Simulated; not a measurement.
**CdAu: computed DOS**

```cif
data_structure
_symmetry_space_group_name_H-M 'Pm-3m'
_symmetry_Int_Tables_number 221
_cell_length_a 3.3400
_cell_length_b 3.3400
_cell_length_c 3.3400
_cell_angle_alpha 90.000
_cell_angle_beta 90.000
_cell_angle_gamma 90.000
_cell_volume 37.26
loop_
_atom_site_label
_atom_site_type_symbol
_atom_site_symmetry_multiplicity
_atom_site_Wyckoff_symbol
_atom_site_fract_x
_atom_site_fract_y
_atom_site_fract_z
_atom_site_occupancy
Cd1 Cd 1 b 0.50000 0.50000 0.50000 1
Au1 Au 1 a 0.00000 0.00000 0.00000 1
```

The runs use the primitive cell with vectors (3.340, 0.000, 0.000), (0.000, 3.340, 0.000), (0.000, 0.000, 3.340) Å, to which the k mesh refers.

Symmetry: Pm-3m, No. 221, cubic system. Conventional cell: a = 3.340 Å, b = 3.340 Å, c = 3.340 Å, α = 90.00°, β = 90.00°, γ = 90.00°. Cd (site symmetry m-3m) has 8 Au at 2.89 Å as nearest neighbours. Au (site symmetry m-3m) has 8 Cd at 2.89 Å as nearest neighbours.

Structure: COD 9008803, as refined from experiment and not relaxed. It was measured hot, at 673 K.

Spin–orbit coupling is left out, though it moves levels of the heavy atoms by tenths of an eV or more.

Computed with DFT, PBE, all-electron LAPW, scalar-relativistic.

Numerical set-up: a Γ-centred 10×10×10 k mesh, Fermi–Dirac smearing of 0.03 eV, basis error target 0.5 meV/atom, no spin polarisation.

Task: Where is the centre of the filled Au 5d states between -14 eV and the top of the filled states?

Result: -4.52 eV from the Fermi level.

Task: Tabulate the density of states.

Result: States per eV and cell, averaged over 0.6 eV, from -5.8 to 3.6 eV, with energies (bin centres) from the Fermi level; empty bins are left out. The partial columns, the largest 4 alone, are projections on Löwdin-orthogonalised atomic shells (those that the program's projection atoms carry: the occupied ones and, for some elements, an empty d or f shell; other empty shells have no column), summed over atoms of an element. Weights on diffuse s and p shells depend on that basis and aren't pure angular character.
```tsv
E (eV)	total	Au 5d	Au 6s	Cd 5s	Cd 4d
-5.6	1.15	0.85	0.05	0.17	0.06
-5.0	4.97	4.32	0.22	0.13	0.20
-4.4	4.62	4.32	0.06	0.05	0.12
-3.8	4.53	4.16	0.08	0.10	0.15
-3.2	0.97	0.72	0.09	0.10	0.02
-2.6	0.50	0.21	0.15	0.07	0.01
-2.0	0.66	0.22	0.23	0.08	0.01
-1.4	0.63	0.14	0.18	0.11	0.01
-0.8	0.61	0.10	0.15	0.13	0.01
-0.2	0.54	0.07	0.12	0.12	0.01
0.4	0.50	0.05	0.12	0.11	0.01
1.0	0.49	0.04	0.13	0.12	0.01
1.6	0.59	0.04	0.16	0.16	0.01
2.2	0.64	0.03	0.16	0.18	0.01
2.8	0.80	0.04	0.12	0.20	0.00
3.4	0.86	0.03	0.09	0.17	0.00
```

Timing: the run behind this (2 atoms in its input) took 8.8 s of wall time on one thread (processor not recorded). The program was a development build.
